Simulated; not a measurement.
**Ag₂F: how the axes shrink under pressure**

Ag₂F, P-3m1, a = 2.996 Å, c = 5.722 Å. The structure is a COD entry; whether it is the stable form wasn't checked. The program: r2SCAN, PAW, 500 eV, Γ-centred 18×18×8 mesh on 3 atoms, Gaussian smearing 0.10 eV; no spin polarisation. Cell and atoms are relaxed at each pressure, and no other structure is tried, so the rows at high pressure may lie past a change of phase. y = 100 ln(c/c0) with c0 = 5.7219 Å, so nearly a change in per cent. The pressures are the targets, met within 0.03 GPa.

```
P (GPa) y  100 ln(a/a0)
   -3.0      ?             ?
    0.0   0.00          0.00
    3.0  -0.13         -1.46
    8.0  -0.47         -3.38
   15.0  -0.98         -5.44
   30.0  -2.07         -8.58
   60.0  -3.97        -12.57
```

Problem. Fit y = c1 P + c2 P² to the other rows, give the linear compressibility along c, and predict the missing y.

Solution. Least squares on the rows shown. y = −0.06731 P + 1.547×10⁻⁵ P². The linear compressibility along c is −c1/100 = 0.67 per TPa, against 3.93 along a from the same fit to the last column (its missing entry is 1.81): the crystal is softer along a at low pressure. The runs next to zero pressure give 0.39 and 5.48, so a parabola over the whole range misstates the start. With a term in P³ added, the coefficient of P becomes -0.05361, 20 % less, which shows how far this figure hangs on the form. At P = -3.0 the fit asked for gives 0.20. The run gave 0.10, so the fit is 0.10 too high, within twice the rms miss on the fitted rows (0.05): the form describes this series only roughly.

The cell has an odd number of electrons and ran without spin polarisation, so a magnetic or disproportionated state may lie lower.

Timing: 7 of the runs behind this (inputs of 3 atoms) took 38 s to 2.2 min of wall time each (median 45 s), on one thread (processor not recorded). Among them: r2SCAN cell relaxation, 2.2 min. The program was a development build.
